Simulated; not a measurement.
Which functional gives which lattice for NbAs₂?

Starting cell:

```yaml
crystal:
  lattice:
    - [4.69262, -1.69179, 0.00061]
    - [4.69262, 1.69179, 0.00061]
    - [-3.83710, 0.00000, 6.80517]
  atoms:
    - { symbol: Nb, position: [0.15692, 0.15692, 0.19567] }
    - { symbol: Nb, position: [0.84308, 0.84308, 0.80433] }
    - { symbol: As, position: [0.40535, 0.40535, 0.10823] }
    - { symbol: As, position: [0.59465, 0.59465, 0.89177] }
    - { symbol: As, position: [0.85901, 0.85901, 0.47169] }
    - { symbol: As, position: [0.14099, 0.14099, 0.52831] }
```

Plane waves and PAW, scalar-relativistic (no spin–orbit coupling), 8×8×4 k-mesh. No spin polarisation. In the setting of the table the starting cell (space group C2/m) has 4.988 × 4.988 × 7.812 Å, angles 117.5 / 117.5 / 39.7°. Each functional was followed to zero pressure with shape and atoms relaxed, then fitted over four more volumes within ±4 % of it.

Problem. What cell, stiffness and gap does each give?

Solution. 
```
     functional  V0 (Å³/atom)                                                   cell  B0 (GPa)  B′ from the pressures               gap on the mesh  cutoff (eV)
            LDA         17.39  4.930 × 4.930 × 7.721 Å, angles 117.5 / 117.5 / 39.7°       143                    4.4  zero (metallic on this mesh)          420
         revPBE         18.62  5.036 × 5.036 × 7.902 Å, angles 117.5 / 117.5 / 39.8°       119                    4.5  zero (metallic on this mesh)          420
revPBE + D3(BJ)         17.24  4.930 × 4.930 × 7.699 Å, angles 117.5 / 117.5 / 39.4°       143                    4.2  zero (metallic on this mesh)          420
```

The volumes span 8.0 %, from revPBE + D3(BJ) to revPBE, and the stiffness falls as the cell grows. The zeros are band overlaps of 0.13 to 0.21 eV, small enough to be the functionals' gap error. Adding D3(BJ) to revPBE pulls the cell in by 7.4 %.

Points behind the fit for revPBE + D3(BJ):

```tsv
V (Å³/atom)	E − Emin (meV/atom)	P (GPa)
16.549	13.21	6.36
16.893	3.19	3.01
17.238	0.00	0.00
17.583	2.96	-2.71
17.928	11.46	-5.15
```

Timing: 18 of the runs behind this (inputs of 6 atoms) needed 23 to 36 s of wall time each (median 25 s), on 4 threads of Arm Neoverse V2. Of these: revPBE fixed-volume relaxation (6 runs), 24 to 32 s each; LDA fixed-volume relaxation (6 runs), 23 to 36 s each. Launch command: `dft run input.yaml --threads 4 --pin off --max-ram 8192MiB --backend cpu --events-out ev --progress --plain --runs-dir out`. The times give a sense of scale, and aren't a controlled comparison. The hosts were shared, so the times are rough. The program was a development build.
